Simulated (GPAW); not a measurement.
# Te2Pd (Merenskyite) (P-3m1) in GPAW: further runs, part 2 of 2

GPAW 26.7.0. The steps go on from the part before.

## (3) Relaxation of cell and atoms, RPBE

Input file run.py:

```python
from ase import Atoms
from ase.filters import FrechetCellFilter
from ase.io import write
from ase.optimize import FIRE
from gpaw import GPAW, PW

atoms = Atoms(['Te', 'Te', 'Pd'],
              cell=[[4.0365, 0.0, 0.0],
                    [-2.01825, 3.4957115424, 0.0],
                    [0.0, 0.0, 5.1262]],
              scaled_positions=[[0.6666666667, 0.3333333333, 0.75],
                                [0.3333333333, 0.6666666667, 0.25],
                                [0.0, 0.0, 0.0]],
              pbc=True)

calc = GPAW(mode=PW(600),
            xc='RPBE',
            kpts={'size': (8, 8, 5), 'gamma': True},
            occupations={'name': 'fermi-dirac', 'width': 0.05},
            nbands=26,
            convergence={'density': 1e-05, 'forces': 0.0001},
            maxiter=150,
            txt='gpaw.txt')
atoms.calc = calc
opt = FIRE(FrechetCellFilter(atoms), trajectory='relax.traj', logfile='-')
done = opt.run(fmax=0.01, steps=40)
calc.write('gs.gpw')
write('result.traj', atoms)
print('Converged:', done)
print('Cell:', atoms.cell.cellpar().round(4))
print('Volume:', round(atoms.get_volume(), 4))
print(atoms.get_scaled_positions().round(5))
```

Potentials or basis: the program's PAW data sets (release 1.2.1) made for this functional, pw.

Started as:

```console
$ OMP_NUM_THREADS=1 python run.py
```

gpaw.txt:

```text
__  _  _
 | _ |_)|_||  |
 |__||  | ||/\| - 26.7.0

Input parameters:
  mode=PW(ecut=600.0),
  convergence={'density': 1e-05, 'forces': 0.0001},
  kpts=MonkhorstPack(size=(8, 8, 5), gamma=True),
  maxiter=150,
  nbands=26,
  occupations=Occupations(name='fermi-dirac', width=0.05),
  xc=XC(name='RPBE')

Diagonalizing LCAO Hamiltonian
Converting LCAO to pw mode

             Te

         Te

       Pd

Atoms  # Å, Bohr magnetons
|   | symbol |         x |        y |        z |    initial magnetic moments |
|---|--------|-----------|----------|----------|-----------------------------|
| 0 |     Te |  2.018250 | 1.165237 | 3.844650 | ( 0.0000,  0.0000,  0.0000) |
| 1 |     Te | -0.000000 | 2.330474 | 1.281550 | ( 0.0000,  0.0000,  0.0000) |
| 2 |     Pd |  0.000000 | 0.000000 | 0.000000 | ( 0.0000,  0.0000,  0.0000) |

Unit cell  # Å
| periodic |         x |        y |        z |  lengths |     angles |
|----------|-----------|----------|----------|----------|------------|
|      yes |  4.036500 | 0.000000 | 0.000000 | 4.036500 |  90.000000 |
|      yes | -2.018250 | 3.495712 | 0.000000 | 4.036500 |  90.000000 |
|      yes |  0.000000 | 0.000000 | 5.126200 | 5.126200 | 120.000000 |

Number of symmetries: 12
Symmetry operations  # r_c * U_cc + t_c -> r_c
|    | kind |            matrix            |
|----|------|------------------------------|
|  0 |  σ   |  1, 1, 0,  0,-1, 0,  0, 0, 1 |
|  1 |  S6  |  1, 1, 0, -1, 0, 0,  0, 0,-1 |
|  2 |  E   |  1, 0, 0,  0, 1, 0,  0, 0, 1 |
|  3 |  C2  |  1, 0, 0, -1,-1, 0,  0, 0,-1 |
|  4 |  C2  |  0, 1, 0,  1, 0, 0,  0, 0,-1 |
|  5 |  C3  |  0, 1, 0, -1,-1, 0,  0, 0, 1 |
|  6 |  S6  |  0,-1, 0,  1, 1, 0,  0, 0,-1 |
|  7 |  σ   |  0,-1, 0, -1, 0, 0,  0, 0, 1 |
|  8 |  σ   | -1, 0, 0,  1, 1, 0,  0, 0, 1 |
[... 218 lines left out ...]
       Pd

Atoms  # Å, Bohr magnetons
|   | symbol |         x |        y |        z |    initial magnetic moments |
|---|--------|-----------|----------|----------|-----------------------------|
| 0 |     Te |  2.027436 | 1.170541 | 3.848774 | ( 0.0000,  0.0000,  0.0000) |
| 1 |     Te | -0.000000 | 2.341081 | 1.296361 | ( 0.0000,  0.0000,  0.0000) |
| 2 |     Pd |  0.000000 | 0.000000 | 0.000000 | ( 0.0000,  0.0000,  0.0000) |

Unit cell  # Å
| periodic |         x |        y |        z |  lengths |     angles |
|----------|-----------|----------|----------|----------|------------|
|      yes |  4.054872 | 0.000000 | 0.000000 | 4.054872 |  90.000000 |
|      yes | -2.027436 | 3.511622 | 0.000000 | 4.054872 |  90.000000 |
|      yes |  0.000000 | 0.000000 | 5.145135 | 5.145135 | 120.000000 |

Number of symmetries: 12
Symmetry operations  # r_c * U_cc + t_c -> r_c
|    | kind |            matrix            |
|----|------|------------------------------|
|  0 |  σ   |  1, 1, 0,  0,-1, 0,  0, 0, 1 |
|  1 |  S6  |  1, 1, 0, -1, 0, 0,  0, 0,-1 |
|  2 |  E   |  1, 0, 0,  0, 1, 0,  0, 0, 1 |
|  3 |  C2  |  1, 0, 0, -1,-1, 0,  0, 0,-1 |
|  4 |  C2  |  0, 1, 0,  1, 0, 0,  0, 0,-1 |
|  5 |  C3  |  0, 1, 0, -1,-1, 0,  0, 0, 1 |
|  6 |  S6  |  0,-1, 0,  1, 1, 0,  0, 0,-1 |
|  7 |  σ   |  0,-1, 0, -1, 0, 0,  0, 0, 1 |
|  8 |  σ   | -1, 0, 0,  1, 1, 0,  0, 0, 1 |
[... 217 lines left out ...]
       Pd

Atoms  # Å, Bohr magnetons
|   | symbol |         x |         y |        z |    initial magnetic moments |
|---|--------|-----------|-----------|----------|-----------------------------|
| 0 |     Te |  2.044010 |  1.180109 | 3.856488 | ( 0.0000,  0.0000,  0.0000) |
| 1 |     Te | -0.000000 |  2.360219 | 1.323144 | ( 0.0000,  0.0000,  0.0000) |
| 2 |     Pd | -0.000000 | -0.000000 | 0.000000 | ( 0.0000,  0.0000,  0.0000) |

Unit cell  # Å
| periodic |         x |         y |         z |  lengths |     angles |
|----------|-----------|-----------|-----------|----------|------------|
|      yes |  4.088019 |  0.000000 | -0.000000 | 4.088019 |  90.000000 |
|      yes | -2.044010 |  3.540328 | -0.000000 | 4.088019 |  90.000000 |
|      yes | -0.000000 | -0.000000 |  5.179632 | 5.179632 | 120.000000 |
[... 232 lines left out ...]
       Pd

Atoms  # Å, Bohr magnetons
|   | symbol |         x |         y |        z |    initial magnetic moments |
|---|--------|-----------|-----------|----------|-----------------------------|
| 0 |     Te |  2.064937 |  1.192192 | 3.866933 | ( 0.0000,  0.0000,  0.0000) |
| 1 |     Te | -0.000000 |  2.384384 | 1.357094 | ( 0.0000,  0.0000,  0.0000) |
| 2 |     Pd | -0.000000 | -0.000000 | 0.000000 | ( 0.0000,  0.0000,  0.0000) |

Unit cell  # Å
| periodic |         x |         y |         z |  lengths |     angles |
|----------|-----------|-----------|-----------|----------|------------|
|      yes |  4.129874 |  0.000000 | -0.000000 | 4.129874 |  90.000000 |
|      yes | -2.064937 |  3.576576 | -0.000000 | 4.129874 |  90.000000 |
|      yes | -0.000000 | -0.000000 |  5.224026 | 5.224026 | 120.000000 |
[... 945 lines left out ...]
No gap
No difference between direct/indirect transitions

Stress tensor  # eV/Ang^3
|        x |         y |        z |
|----------|-----------|----------|
| 0.012251 | -0.000000 | 0.000000 |
| 0.000000 |  0.012251 | 0.000000 |
| 0.000000 |  0.000000 | 0.008149 |

Forces  # eV/Ang
|        x |        y |        z |
|----------|----------|----------|
|  0.00000 |  0.00000 |  0.23922 |  # Te   0
| -0.00000 | -0.00000 | -0.23922 |  # Te   1
|  0.00000 |  0.00000 |  0.00000 |  # Pd   2
[... 719 lines left out ...]
No gap
No difference between direct/indirect transitions

Stress tensor  # eV/Ang^3
|        x |         y |         z |
|----------|-----------|-----------|
| 0.007268 |  0.000000 |  0.000000 |
| 0.000000 |  0.007268 | -0.000000 |
| 0.000000 | -0.000000 |  0.004105 |

Forces  # eV/Ang
|       x |        y |        z |
|---------|----------|----------|
| 0.00000 |  0.00000 |  0.14691 |  # Te   0
| 0.00000 | -0.00000 | -0.14691 |  # Te   1
| 0.00000 |  0.00000 |  0.00000 |  # Pd   2
[... 744 lines left out ...]
Atoms  # Å, Bohr magnetons
|   | symbol |         x |        y |         z |    initial magnetic moments |
|---|--------|-----------|----------|-----------|-----------------------------|
| 0 |     Te |  2.067960 | 1.193937 |  3.880391 | ( 0.0000,  0.0000,  0.0000) |
| 1 |     Te | -0.000000 | 2.387875 |  1.363586 | ( 0.0000,  0.0000,  0.0000) |
| 2 |     Pd |  0.000000 | 0.000000 | -0.000000 | ( 0.0000,  0.0000,  0.0000) |

Unit cell  # Å
| periodic |         x |         y |        z |  lengths |     angles |
|----------|-----------|-----------|----------|----------|------------|
|      yes |  4.135920 |  0.000000 | 0.000000 | 4.135920 |  90.000000 |
|      yes | -2.067960 |  3.581812 | 0.000000 | 4.135920 |  90.000000 |
|      yes | -0.000000 | -0.000000 | 5.243977 | 5.243977 | 120.000000 |

Number of symmetries: 12
Symmetry operations  # r_c * U_cc + t_c -> r_c
|    | kind |            matrix            |
|----|------|------------------------------|
|  0 |  σ   |  1, 1, 0,  0,-1, 0,  0, 0, 1 |
|  1 |  S6  |  1, 1, 0, -1, 0, 0,  0, 0,-1 |
|  2 |  E   |  1, 0, 0,  0, 1, 0,  0, 0, 1 |
|  3 |  C2  |  1, 0, 0, -1,-1, 0,  0, 0,-1 |
|  4 |  C2  |  0, 1, 0,  1, 0, 0,  0, 0,-1 |
|  5 |  C3  |  0, 1, 0, -1,-1, 0,  0, 0, 1 |
|  6 |  S6  |  0,-1, 0,  1, 1, 0,  0, 0,-1 |
|  7 |  σ   |  0,-1, 0, -1, 0, 0,  0, 0, 1 |
|  8 |  σ   | -1, 0, 0,  1, 1, 0,  0, 0, 1 |
[... 941 lines left out ...]
Atoms  # Å, Bohr magnetons
|   | symbol |         x |        y |         z |    initial magnetic moments |
|---|--------|-----------|----------|-----------|-----------------------------|
| 0 |     Te |  2.068078 | 1.194006 |  3.881142 | ( 0.0000,  0.0000,  0.0000) |
| 1 |     Te | -0.000000 | 2.388011 |  1.363861 | ( 0.0000,  0.0000,  0.0000) |
| 2 |     Pd |  0.000000 | 0.000000 | -0.000000 | ( 0.0000,  0.0000,  0.0000) |

Unit cell  # Å
| periodic |         x |        y |         z |  lengths |     angles |
|----------|-----------|----------|-----------|----------|------------|
|      yes |  4.136156 | 0.000000 | -0.000000 | 4.136156 |  90.000000 |
|      yes | -2.068078 | 3.582017 |  0.000000 | 4.136156 |  90.000000 |
|      yes | -0.000000 | 0.000000 |  5.245004 | 5.245004 | 120.000000 |

Number of symmetries: 12
Symmetry operations  # r_c * U_cc + t_c -> r_c
|    | kind |            matrix            |
|----|------|------------------------------|
|  0 |  σ   |  1, 1, 0,  0,-1, 0,  0, 0, 1 |
|  1 |  S6  |  1, 1, 0, -1, 0, 0,  0, 0,-1 |
|  2 |  E   |  1, 0, 0,  0, 1, 0,  0, 0, 1 |
|  3 |  C2  |  1, 0, 0, -1,-1, 0,  0, 0,-1 |
|  4 |  C2  |  0, 1, 0,  1, 0, 0,  0, 0,-1 |
|  5 |  C3  |  0, 1, 0, -1,-1, 0,  0, 0, 1 |
|  6 |  S6  |  0,-1, 0,  1, 1, 0,  0, 0,-1 |
|  7 |  σ   |  0,-1, 0, -1, 0, 0,  0, 0, 1 |
|  8 |  σ   | -1, 0, 0,  1, 1, 0,  0, 0, 1 |
[... 379 lines left out ...]
SCF iterations
|iter     | |      energy | eigst |  dens |force |
|---------|-|-------------|-------|-------|------|
|iter:   1| |   -9.885170 | -5.50 |       |      |
|iter:   2| |   -9.885169 | -7.54c| -3.91 |      |
|iter:   3| |   -9.885168c| -7.36 | -3.98 |      |
|iter:   4| |   -9.885168c| -8.13c| -4.30 
[... cut ...]
7| |   -9.885460c| -8.04c| -4.80 |      |
|iter:   8| |   -9.885460c| -8.08c| -5.10c|      |
|iter:   9| |   -9.885460c| -8.71c| -5.94c|-4.28c|

Converged in 9 steps
Energy contributions relative to reference atoms: (reference = -506835.633536)
[... 1515 lines left out ...]
Forces  # eV/Ang
|       x |        y |        z |
|---------|----------|----------|
| 0.00000 | -0.00000 | -0.00370 |  # Te   0
| 0.00000 |  0.00000 |  0.00370 |  # Te   1
| 0.00000 |  0.00000 |  0.00000 |  # Pd   2

# Writing to gs.gpw (mode='')
```

Results:

* Free energy: -9.8936 eV
* Relaxed volume: 26.03 Å³/atom
* Relaxed cell: a = 4.133 Å, b = 4.133 Å, c = 5.278 Å, α = 90.00°, β = 90.00°, γ = 120.00°
* Space group after relaxing (to 0.05 Å): P-3m1 (No. 164)
* Energy gained by relaxing: 60.9 meV/atom
* Ionic steps: 34
* Pressure after relaxing: 0.0 GPa
* Largest force after relaxing: 0.004 eV/Å
* Band gap on the k mesh: none (metal or under the smearing width)

Forces on the atoms (eV/Å):
```
Te   0.000  0.000 -0.004
Te   0.000  0.000  0.004
Pd   0.000  0.000  0.000
```

Step by step:
```tsv
step	energy change (eV)	largest force (eV/Å)	pressure (GPa)	volume (Å³)
1	0.0000	1.0040	8.48	72.33
2	-0.0623	0.7847	6.68	73.26
3	-0.1396	0.4305	3.78	74.96
4	-0.1803	0.0530	0.69	77.16
5	-0.1651	0.2632	-1.94	79.53
6	-0.1663	0.2552	-1.87	79.47
7	-0.1684	0.2392	-1.74	79.35
8	-0.1713	0.2156	-1.55	79.16
9	-0.1744	0.1846	-1.30	78.93
10	-0.1775	0.1469	-1.00	78.66
11	-0.1800	0.1034	-0.65	78.36
12	-0.1816	0.0552	-0.26	78.04
13	-0.1820	0.0013	0.19	77.68
14	-0.1820	0.0011	0.18	77.68
15	-0.1820	0.0008	0.18	77.69
16	-0.1820	0.0004	0.18	77.69
17	-0.1821	0.0002	0.17	77.70
18	-0.1821	0.0009	0.16	77.71
19	-0.1821	0.0017	0.15	77.72
20	-0.1821	0.0027	0.14	77.73
21	-0.1821	0.0038	0.13	77.74
22	-0.1822	0.0051	0.12	77.76
23	-0.1822	0.0066	0.10	77.78
24	-0.1822	0.0083	0.08	77.81
25	-0.1822	0.0101	0.06	77.84
26	-0.1823	0.0118	0.04	77.87
27	-0.1823	0.0132	0.01	77.90
28	-0.1824	0.0142	-0.01	77.94
29	-0.1824	0.0143	-0.02	77.97
30	-0.1825	0.0132	-0.03	78.00
31	-0.1826	0.0108	-0.03	78.03
32	-0.1826	0.0068	-0.01	78.05
33	-0.1827	0.0015	0.01	78.07
34	-0.1827	0.0037	0.03	78.09
```

Final structure:
```yaml
crystal:
  lattice:
    - [4.13329, 0.00000, 0.00000]
    - [-2.06665, 3.57954, 0.00000]
    - [0.00000, 0.00000, 5.27831]
  atoms:
    - { symbol: Te, position: [0.66667, 0.33333, 0.74105] }
    - { symbol: Te, position: [0.33333, 0.66667, 0.25895] }
    - { symbol: Pd, position: [0.00000, 0.00000, 0.00000] }
```

Levels at points of the mesh, in eV from the Fermi level:
| k point | band 12 | band 13 | band 14 | band 15 | band 16 | band 17 |
| --- | --- | --- | --- | --- | --- | --- |
| (0.00, 0.00, 0.00) | -0.12 | -0.12 | 0.68 | 0.68 | 1.66 | 3.24 |
| (0.50, 0.50, 0.00) | -2.85 | -2.73 | -2.28 | 0.09 | 2.09 | 3.96 |

Caveat: the real-space grid changes only in steps as the cell moves. RPBE and its kin give volumes clearly too large for solids.

## (4) Single point, PBE

Input file run.py:

```python
from ase.dft.bandgap import bandgap
from ase.io import read, write
from ase.units import GPa
from gpaw import GPAW, PW

atoms = read('POSCAR')

calc = GPAW(mode=PW(450),
            xc='PBE',
            kpts={'size': (6, 6, 4), 'gamma': True},
            occupations={'name': 'fermi-dirac', 'width': 0.05},
            nbands=26,
            maxiter=120,
            txt='gpaw.txt')
atoms.calc = calc
energy = atoms.get_potential_energy()
forces = atoms.get_forces()
stress = atoms.get_stress()
calc.write('gs.gpw')
write('result.traj', atoms)
print(f'Energy: {energy:.6f} eV')
print('Forces (eV/A):')
print(forces.round(4))
print('Stress (GPa):', (stress / GPa).round(3))
print('Fermi level:', round(calc.get_fermi_level(), 4), 'eV')
print(f'Gap: {bandgap(calc)[0]:.4f} eV, direct: {bandgap(calc, direct=True)[0]:.4f} eV')
```

Input file POSCAR:

```
Te2Pd
1.0
    4.0365000000      0.0000000000      0.0000000000
   -2.0182500000      3.4957115424      0.0000000000
    0.0000000000      0.0000000000      5.1262000000
Te Pd
2 1
Direct
    0.6666666667      0.3333333333      0.7500000000
    0.3333333333      0.6666666667      0.2500000000
    0.0000000000      0.0000000000      0.0000000000
```

Potentials or basis: GPAW PAW data sets (gpaw-data 1.2.1), pw.

Started as:

```console
$ OMP_NUM_THREADS=1 python run.py
```

It converged, with:

| Item | Value |
| --- | --- |
| Free energy | -11.1666 eV |
| Pressure | 5.9 GPa |
| Largest force | 0.916 eV/Å |
| Band gap on the k mesh | none (metal or under the smearing width) |

Forces on the atoms (eV/Å):
```
Te   0.000  0.000 -0.916
Te   0.000  0.000  0.916
Pd   0.000  0.000  0.000
```

Stress tensor (GPa, compression positive):
```
6.24 0.00 0.00
0.00 6.24 0.00
0.00 0.00 5.22
```

Levels at points of the mesh, in eV from the Fermi level:
```csv
k point,band 11,band 12,band 13,band 14,band 15,band 16,band 17,band 18
"(0.00, 0.00, 0.00)",-2.48,-0.30,-0.30,0.76,0.76,1.67,2.92,5.18
"(0.00, 0.00, 0.50)",-1.99,-0.96,-0.94,-0.94,1.77,1.77,4.49,5.31
"(0.50, 0.50, 0.00)",-3.47,-3.35,-3.07,-2.57,0.06,2.29,3.66,5.82
"(0.50, 0.50, 0.50)",-3.47,-3.13,-2.39,-0.45,0.32,1.18,4.69,5.10
```

Caveat: the cutoff is short for stress and forces, so pressures can be off by a GPa or more; the cell's inner coordinates are idealised or old, which leaves forces on the atoms. Spin-orbit coupling is left out, which matters for the levels of Te.

## (5) Summary

| task | level | potentials or basis | cell | k mesh | cutoff (eV) | eigensolver | maxiter | optimizer | fmax | max steps | gap on the mesh (eV) | pressure (GPa) | relaxed volume (Å³/atom) | largest force (eV/Å) |
| --- | --- | --- | --- | --- | --- | --- | --- | --- | --- | --- | --- | --- | --- | --- |
| relaxation of cell and atoms | BLYP | PAW data sets generated in the run's folder for this functional, pw | relaxed | 8 × 8 × 5 | 600 | davidson | 150 | BFGS | 0.05 eV/Å | 40 | none | 0.2 | 28.00 | 0.02 |
| relaxation of cell and atoms | RPBE | the program's PAW data sets (release 1.2.1) made for this functional, pw | relaxed | 8 × 8 × 5 | 600 | - | 150 | FIRE | 0.01 eV/Å | 40 | none | 0.0 | 26.03 | - |
| single point | PBE | GPAW PAW data sets (gpaw-data 1.2.1), pw | as given | 6 × 6 × 4 | 450 | - | 120 | - | - | - | none | 5.9 | - | 0.92 |

Alike in all rows: no spin polarisation; smearing fermi-dirac 0.05 eV.

Caveats: the real-space grid changes only in steps as the cell moves (some runs); the volume moved by over 15 % at a fixed basis, so the end points are rough (some runs); the volume moved by +16 % from the deposited cell, more than functionals usually miss (some runs); the cutoff is short for stress and forces, so pressures can be off by a GPa or more (some runs); the cell's inner coordinates are idealised or old, which leaves forces on the atoms (some runs).

Total energies depend on the potentials used, so only differences within one code and one set of settings carry meaning.
